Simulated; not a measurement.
**512-atom supercell of zincblende SiC**

Aim: the perfect cell at several levels of theory (PBEsol and r²SCAN), as the reference that defects and stacks are counted from.

Method: density functional theory, PAW datasets, plane waves.

1 further run of the same task is left out (it didn't finish).

### 1 The starting cell

512 atoms (256 Si, 256 C); a = 17.427 Å, b = 17.427 Å, c = 17.427 Å, α = 90.00°, β = 90.00°, γ = 90.00°.

Steps to follow: (2) PBEsol single point at the Γ point alone, on 1 × NVIDIA GB300 Max-Q with 8 threads of Arm Neoverse-V2; (3) r²SCAN single point at the Γ point alone, on 1 × NVIDIA GB300 Max-Q with 8 threads of Arm Neoverse-V2.

### 2 PBEsol on the given atoms

in.yaml

```yaml
crystal:
  lattice:
    - [17.427413, 0.000000, 0.000000]
    - [0.000000, 17.427413, 0.000000]
    - [0.000000, 0.000000, 17.427413]
  atoms:
    - { symbol: Si, position: [0.000000, 0.000000, 0.000000] }
    - { symbol: Si, position: [0.000000, 0.000000, 0.250000] }
    - { symbol: Si, position: [0.000000, 0.000000, 0.500000] }
    - { symbol: Si, position: [0.000000, 0.000000, 0.750000] }
    # ... 508 atom lines left out here ...
kpoints:
  mp_grid: { grid: [1, 1, 1] }
hamiltonian:
  xc: pbesol
scf:
  occupations: { method: fermi_dirac, width: 0.01 }
output:
  forces: true
  eigenvalues: true
  stress: true
  populations: true
  eigenstates: { kpoints: [[0, 0, 0]], e_range: [-6.0, 6.0], localisation: true }
```

### 3 r²SCAN single point

Changes to in.yaml since step 2:

```diff
@@ -14,3 +14,3 @@
 hamiltonian:
-  xc: pbesol
+  xc: r2scan
 scf:
@@ -20,3 +20,2 @@
   eigenvalues: true
-  stress: true
   populations: true
```

**Question.** What will these runs give? Wanted: for each run, top filled to lowest empty; energy; pressure.

The runs gave:

```
 level        time  top filled to lowest empty (eV)  energy (eV/atom)  pressure (GPa)
PBEsol  46 s (GPU)                             1.24         -434.3523           -0.01
r²SCAN  64 s (GPU)                             1.71         -445.6664               -
```

**What this shows.** Against the measured gap of Si256C256, 2.39 eV (quoted in “Silicon carbide diodes for neutron detection”, 2020, arxiv:2009.14696), the PBEsol 1.24 eV is off by -48.0 %. 2 values of this kind are on record in papers (2.39 to 2.4 eV); this one was drawn at random among those near their median. Other levels miss it by -28 % (r²SCAN). The calculated gaps hold no lattice vibrations or excitons. With one k point the spacing samples only the states that fold onto it, so it can exceed the gap over the zone.

**Sources of the measured values.**

From “Silicon carbide diodes for neutron detection”, 2020, arxiv:2009.14696, for a bulk crystal of Si256C256: band gap 2.39 eV.
